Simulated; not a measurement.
A plane-wave DFT run (scalar-relativistic PAW potentials unless the input names others): input and command.

```yaml
crystal:
  lattice:
    - [3.0040847246, 0.0, 0.0]
    - [0.0, 3.0040847246, 0.0]
    - [0.0, 0.0, 3.0040847246]
  atoms:
    - { symbol: Al, position: [0.0, 0.0, 0.0] }
    - { symbol: Ru, position: [0.5, 0.5, 0.5] }
basis:
  ecutwfc: 420
kpoints:
  mp_grid: { grid: [12, 12, 12] }
hamiltonian:
  xc: pbe
scf:
  occupations: { method: gaussian, width: 1.0 }
  max_iter: 75
output:
  forces: true
  eigenvalues: true
  stress: true
```

```bash
dft run input.yaml --threads 4 --pin off --max-ram 10240MiB --backend cpu --events-out ev --progress --plain --runs-dir out
```

Abridged log:
```
band count auto-derived: 15 (N_el = 19.0; filled up to band 10; 14 by the electrons, moments and atoms)
Pseudopotentials: kind: paw
Pseudopotential: Al, paw, valence charge 3, recommended cutoff 420 eV (normal)
Pseudopotential: Ru, paw, valence charge 16, recommended cutoff 420 eV (normal)
Functional definition: PBE
Crystal: 2 atoms, lattice volume = 27.110 Å³
Basis set: ecut = 420 eV, 515 PW (Γ), exchange–correlation on 48×48×48 points (8 copies of the dense FFT grid, shifted against one another)
Bands: 15, of which v1, the nominal top of the filled ones, is band 10 counted from 1 (9 counted from 0)
Symmetry: 48 space group operations
Space group: Pm-3m (ITA 221), of the structure as read, at distance tolerance 3.0e-5 Å
k-points: 84 of 1728
Initial density: superposition of atomic densities (neutral atoms: chi_scale 0, normalization atom), corrected by the library's trained network
Initial wavefunctions: pseudopotential atomic-orbital guess
Functional: x = pbe(κ = 0.804, μ = 0.21951497), c = pbe(β = 0.06672455)
SCF iter   1: F=—  HF=-6417.818444 eV  |F-HF|=—  |Δ(HF+E_count)|=         —  Δρ=4.88e-3  dr2=4.94e-3  ethr=1.77e-3  ⟨swp⟩=4.9  Hψ=6446  notcnv=0
SCF iter   2: F=—  HF=-6417.817687 eV  |F-HF|=—  |Δ(HF+E_count)|=   7.57e-4  Δρ=2.96e-3  dr2=2.28e-3  ethr=2.60e-5  ⟨swp⟩=2.0  Hψ=2016  notcnv=0
SCF iter   3: F=—  HF=-6417.817228 eV  |F-HF|=—  |Δ(HF+E_count)|=   4.59e-4  Δρ=3.65e-4  dr2=1.73e-5  ethr=1.20e-5  ⟨swp⟩=1.7  Hψ=1426  notcnv=0
SCF iter   4: F=—  HF=-6417.817207 eV  |F-HF|=—  |Δ(HF+E_count)|=   2.12e-5  Δρ=9.38e-5  dr2=1.84e-6  ethr=9.10e-8  ⟨swp⟩=2.1  Hψ=1671  notcnv=0
SCF iter   5: F=-6417.817207 eV  HF=-6417.817207 eV  |F-HF|=1.11e-9  |Δ(HF+E_count)|=   2.63e-7  Δρ=1.02e-5  dr2=6.34e-9  ethr=9.66e-9  ⟨swp⟩=2.8  Hψ=2094  notcnv=0
SCF iter   6: F=-6417.817207 eV  HF=-6417.817207 eV  |F-HF|=2.18e-11  |Δ(HF+E_count)|=  1.76e-10  Δρ=2.31e-6  dr2=2.75e-10  ethr=3.34e-11  ⟨swp⟩=1.6  Hψ=3975  notcnv=0
SCF 1 converged in 6 iterations: F = -6417.817207 eV  dr2 = 2.75e-10
SCF converged after 6 iterations
Free energy (F): -6417.817207 eV
Harris-Foulkes:  -6417.817207 eV  (|F-HF|=2.18e-11)
Internal energy: -6417.186774 eV  (E = F + TS)
E sigma→0 (E₀):  -6417.501990 eV
Entropy (-TS):   -0.630433 eV (-315.216 meV/atom)
Fermi energy:    16.144860 eV
--- Forces (eV/Å), atoms counted from 1 ---
  atom   1  Al     0.00000000     0.00000000     0.00000000
  atom   2  Ru     0.00000000     0.00000000     0.00000000
--- Stress (GPa, compression-positive) ---
        2.268992       0.000000       0.000000
        0.000000       2.268992       0.000000
        0.000000       0.000000       2.268992
  P = ⅓ Tr σ = 2.2690 GPa (22.690 kbar)
```

What is wrong with this input?

The fault is a smearing of electronvolts (scf.occupations: {"method": "gaussian", "width": 0.1} → {"method": "gaussian", "width": 1.0}, the first being the value of the sound run). Setting it back cures it. The run converged all the same, with an energy at zero smearing 14.07 meV/atom below the reference's, pressure 2.27 GPa, largest force 0.000 eV/Å, no gap on the mesh, so convergence alone doesn't show that an input is right. A reference run from the same start on usual settings converged with pressure -0.15 GPa, largest force 0.000 eV/Å, no gap on the mesh.

The run took 0.59 s on 4 threads of Arm Neoverse V2, on a shared host, peak memory 0.3 GiB.